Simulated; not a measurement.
**TaSeS under changes of volume**

One of the cells (21.778 Å³/atom); the others are scaled copies at fixed shape and fractional positions:

```
CELL_PARAMETERS angstrom
3.43333 0.00000 0.00000
-1.71666 2.97335 0.00000
0.00000 0.00000 6.39995
ATOMIC_POSITIONS crystal
Ta 0.00000 0.00000 0.01060
Se 0.66667 0.33333 0.74391
S 0.33333 0.66667 0.24549
```

The cell comes from a database or a generator and needn't be the stable form of this composition.

```yaml
Program: an electronic-structure code
Functional: LDA
Potentials_or_basis: built-in PAW
Cutoff: "420 eV (not typed: the program's choice for these potentials)"
k_mesh: 9 × 9 × 4
Occupations: fermi-dirac, width 0.05 eV
Spin: no spin polarisation
```

```tsv
volume (Å³/atom)	energy over the lowest point (meV/atom)	pressure (GPa)	largest force (eV/Å)
20.471	0.00	0.1	0.316
20.907	3.41	-2.5	0.039
21.342	13.45	-4.8	0.344
21.778	29.45	-6.9	0.626
22.213	50.75	-8.7	0.886
22.649	?	?	?
23.085	107.15	-11.9	1.351
```

Task: What does the run at 22.649 Å³/atom give?

Result: Energy over the lowest point 76.83 meV/atom; pressure -10.4 GPa; largest force 1.128 eV/Å.

Worked out: A Birch-Murnaghan fit of order 3 (a polynomial in V^(-2/3)) to the other rows has its minimum at 20.48 Å³/atom with B0 = V·E''(V) = 128 GPa and B' = 4.3 at fixed shape and positions, which overstates the stiffness. It gives 76.82 meV/atom at 22.649 Å³/atom, against the run's 76.83, and -dE/dV = -10.4 GPa, against -10.4.

Energies are extrapolated to zero smearing.

Caveats: the PAW data sets come from PBE, with cores solved anew for the run's functional, which leaves a small shift of forces and pressure; forces of over 1 eV/Å show positions far from the minimum, so gaps and moduli don't describe the material at rest (some runs).

Time and hardware: 7 timed runs behind this (LDA single point; inputs of 3 atoms) needed 4.8 to 6.2 s of wall time each (median 5.3 s), on 2 threads of Intel Xeon at 2.5 GHz (Skylake/Cascade Lake). Launch command: `dft run input.yaml --threads 2 --pin off --max-ram 5632MiB --backend cpu --events-out ev --progress --plain --runs-dir out`. The hosts were shared, and the program was a development build.
